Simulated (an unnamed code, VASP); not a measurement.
**TiSi: VASP beside the unnamed code**

File INCAR:

```
SYSTEM = TiSi
  ALGO = Fast
  EDIFF = 1E-6
  ENCUT = 520
  GGA = PE
  ISIF = 2
  ISMEAR = 0
  LASPH = .True.
  LCHARG = .True.
  LELF = .True.
  LREAL = .False.
  LVHAR = .True.
  LWAVE = .False.
  NBANDS = 42
  NELM = 100
  PREC = Accurate
  SIGMA = 0.1
```

Contents of KPOINTS:

```
k-points
0
Gamma
  4 6 4
  0 0 0
```

Contents of POSCAR:

```
TiSi
1.0
    6.5122308700      0.0000000000      0.0000000000
    0.0000000000      3.6317415200      0.0000000000
    0.0000000000      0.0000000000      4.9934835400
Ti Si
4 4
Direct
    0.6756838600      0.2500000000      0.3717841800
    0.3243161700      0.7500000000      0.6282157900
    0.8243161400      0.7500000000      0.8717842100
    0.1756838300      0.2500000000      0.1282158000
    0.5439299900      0.2500000000      0.8553978800
    0.4560700100      0.7500000000      0.1446021100
    0.9560700100      0.7500000000      0.3553978800
    0.0439299900      0.2500000000      0.6446021200
```

Input for the unnamed code:

```yaml
crystal:
  lattice:
    - [6.51223087, 0.0, 0.0]
    - [0.0, 3.63174152, 0.0]
    - [0.0, 0.0, 4.99348354]
  atoms:
    - { symbol: Ti, position: [0.67568386, 0.25, 0.37178418] }
    - { symbol: Ti, position: [0.32431617, 0.75, 0.62821579] }
    - { symbol: Ti, position: [0.82431614, 0.75, 0.87178421] }
    - { symbol: Ti, position: [0.17568383, 0.25, 0.1282158] }
    - { symbol: Si, position: [0.54392999, 0.25, 0.85539788] }
    - { symbol: Si, position: [0.45607001, 0.75, 0.14460211] }
    - { symbol: Si, position: [0.95607001, 0.75, 0.35539788] }
    - { symbol: Si, position: [0.04392999, 0.25, 0.64460212] }
basis:
  ecutwfc: 420
kpoints:
  mp_grid: { grid: [4, 6, 4] }
hamiltonian:
  xc: pbe
scf:
  occupations: { method: gaussian, width: 0.1 }
output:
  forces: true
  stress: true
  eigenvalues: true
```

The cell comes from a database or a generator and needn't be the stable form of this composition.

Alike in both runs: task single point; functional PBE; k mesh 4 × 6 × 4; occupations gaussian, width 0.1 eV; no spin polarisation.

```csv
,VASP,unnamed code
version,VASP 6.6.1,unnamed code
potentials or method,"VASP PAW PBE potentials, release 64 (Ti_sv, Si)","scalar-relativistic, plane waves, PAW"
plane-wave cutoff (eV),520,420
valence electrons in the cell,64,64
```

```tsv
	VASP	unnamed code	unnamed code less VASP
gap on the k mesh at the Fermi level (eV)	none	none	-
pressure (GPa)	1.6	1.6	0.00
rms of the force components (eV/Å)	0.049	0.053	+0.0043
```

Atom by atom the forces differ by 0.004 eV/Å (rms over components). A gap of «none» marks a metal or a gap that the smearing closes. With one functional, cell and mesh, what is left measures potentials, basis and numerics.

Time and hardware:

- unnamed code: 9.8 s of wall time on 1 thread of an Arm Neoverse V1, started by `dft run input.yaml --threads 1 --pin off --max-ram 2560MiB --backend cpu --events-out ev --progress --plain --runs-dir out`.

Each run was timed once on a shared host, so it is rough. A time includes anything else that the run computed. The unnamed code was a development build. These times show the scale of the cost.
